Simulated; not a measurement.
Computed with an electronic-structure code, DFT PBE, scalar-relativistic, plane waves, PAW. All cells share a 420 eV cutoff and Γ-centred k meshes spaced at most about 0.3 Å⁻¹ (about 0.25 or finer for metals, 2π included). No spin polarisation.

Each guess is relaxed in cell and atoms at zero pressure, on a coarse mesh first where it starts far from rest and then on a converged one. The steps can't lower the symmetry of the start, but it can rise. Energies are static (0 K, no zero-point motion).

This guess for NbB2 isn't its lowest structure:

```cif
data_structure
_symmetry_space_group_name_H-M 'P-6m2'
_symmetry_Int_Tables_number 187
_cell_length_a 4.1954
_cell_length_b 4.1954
_cell_length_c 4.6395
_cell_angle_alpha 90.000
_cell_angle_beta 90.000
_cell_angle_gamma 120.000
_cell_volume 70.72
loop_
_atom_site_label
_atom_site_type_symbol
_atom_site_symmetry_multiplicity
_atom_site_Wyckoff_symbol
_atom_site_fract_x
_atom_site_fract_y
_atom_site_fract_z
_atom_site_occupancy
Nb1 Nb 1 a 0.00000 0.00000 0.00000 1
Nb2 Nb 1 f 0.66667 0.33333 0.50000 1
B1 B 2 g 0.00000 0.00000 0.37569 1
B2 B 2 h 0.33333 0.66667 0.62351 1
```

Question: Where does the relaxation end?

Answer: P-6m2 at 11.8 Å³/atom → P-6m2 at 10.1 Å³/atom. Conventional cell: a = 3.020 Å, c = 7.695 Å. Nb on its first site is surrounded by 2 B at 2.24 Å and 6 B at 2.60 Å; Nb on its second site is surrounded by 6 B at 2.37 Å and 6 B at 2.59 Å; around B on its first site lie 3 B at 1.77 Å, 1 Nb at 2.24 Å and 3 Nb at 2.37 Å; around B on its second site lie 3 B at 1.77 Å and 6 Nb at 2.59–2.60 Å.

```xyz
6
Lattice="3.0195 0.0000 0.0000 -1.5098 2.6150 0.0000 0.0000 0.0000 7.6947" Properties=species:S:1:pos:R:3 pbc="T T T"
Nb    0.0000    0.0000    0.0000
Nb    1.5098    0.8717    3.8473
B     0.0000    0.0000    2.2381
B     0.0000    0.0000    5.4566
B     0.0000    1.7433    5.7605
B     0.0000    1.7433    1.9342
```

Question: Compare it with the lowest NbB2 structure at this level.

Answer: It lies 0.38 eV/atom above the lowest of the 5 forms computed, a structure that the Crystallography Open Database (COD) lists, of the AlB2 type. Space group P6/mmm (No. 191), hexagonal, a = 3.108 Å, c = 3.329 Å. Nb has 12 B at 2.45 Å; B is surrounded by 3 B at 1.79 Å and 6 Nb at 2.45 Å. That form has 9.3 Å³/atom and no gap on its mesh, nor has the guess's end. Counting B atoms around Nb (those within 1.25 times the shortest such distance or 1.15 times the sum of covalent radii; a plus sign parts nearer from farther groups; a slash parts the counts of unlike sites), the guess's end has Nb 2+6/6+6 and the lowest form has Nb 12. The guess's end and the lowest form both hold B–B nets.

Some candidate types were left out of the draw beforehand, so a known form may be missing.
